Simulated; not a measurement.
# La3AgSnS7 — quadrupolar parameters

The cell is a Materials Project structure (computed, not necessarily an observed phase), atoms as given.

Space group P6_3 (No. 173); a = 10.4768, c = 6.0714 Å, γ = 120.00°.

| site | Wyckoff | site symmetry | x | y | z |
| --- | --- | --- | --- | --- | --- |
| La | 6c | 1 | 0.3588 | 0.2269 | 0.5819 |
| Ag | 2a | 3.. | 0.0000 | 0.0000 | 0.5025 |
| Sn | 2b | 3.. | 0.6667 | 0.3333 | 0.1575 |
| S11 | 6c | 1 | 0.1664 | 0.8987 | 0.5552 |
| S17 | 6c | 1 | 0.0937 | 0.5778 | 0.8278 |
| S23 | 2b | 3.. | 0.6667 | 0.3333 | 0.7657 |

One atom of each set is listed.

The numbers come from a DFT calculation (PBE, plane waves and PAW, scalar-relativistic, 420 eV cutoff, Γ-centred 3×3×5 k-points, Fermi–Dirac smearing 0.02 eV).

Conventions: |V_zz| ≥ |V_yy| ≥ |V_xx|, η = (V_xx − V_yy)/V_zz, C_Q = eQV_zz/h. ν_Q = 3|C_Q|/[2I(2I − 1)].

La-139: I = 7/2, Q = 206.0 mb; 33S: I = 3/2, Q = -69.40 mb. Nuclear quadrupole moments: year-2017 set (Pyykkö).

(1) Which values are expected at the nuclei?

Answers

(1) 

```
site  atoms                               first shell  C_Q (MHz)     η  ν_Q (MHz)
  La      6                        8 S at 2.94–3.31 Å       32.5  0.99       2.32
 S11      6  1 Ag at 2.47 Å; also 4 La at 2.94–3.31 Å      -8.05  0.53       4.02
 S17      6  1 Sn at 2.43 Å; also 3 La at 2.95–3.13 Å      -21.7  0.08       10.8
 S23      2       1 Sn at 2.38 Å; also 3 La at 3.05 Å      -23.1  0.00       11.5
```

An axis of threefold or higher order runs through S23, so V_zz lies along it and η is zero. At S11 V_zz points along its bond to Ag (within 4°). At S17 V_zz points along its bond to Sn (within 2°).

Ag, Sn have no stable isotope with a ground-state quadrupole moment in the table, so these sites are left out.

Without spin–orbit coupling (the program notes it for Ag, La and Sn) the gradients can shift by some per cent, and by up to a factor of two, as the program warns. Where η is near 1 the sign of V_zz means little.

Hardware: 1 thread of Arm Neoverse V1 (aarch64; 8 cores open to the job, memory cap 2.5 GiB, no GPU), a shared host with a load of 0.3 a core. Wall time 2.7 min, CPU time 2.7 min, peak memory 1.1 GiB.
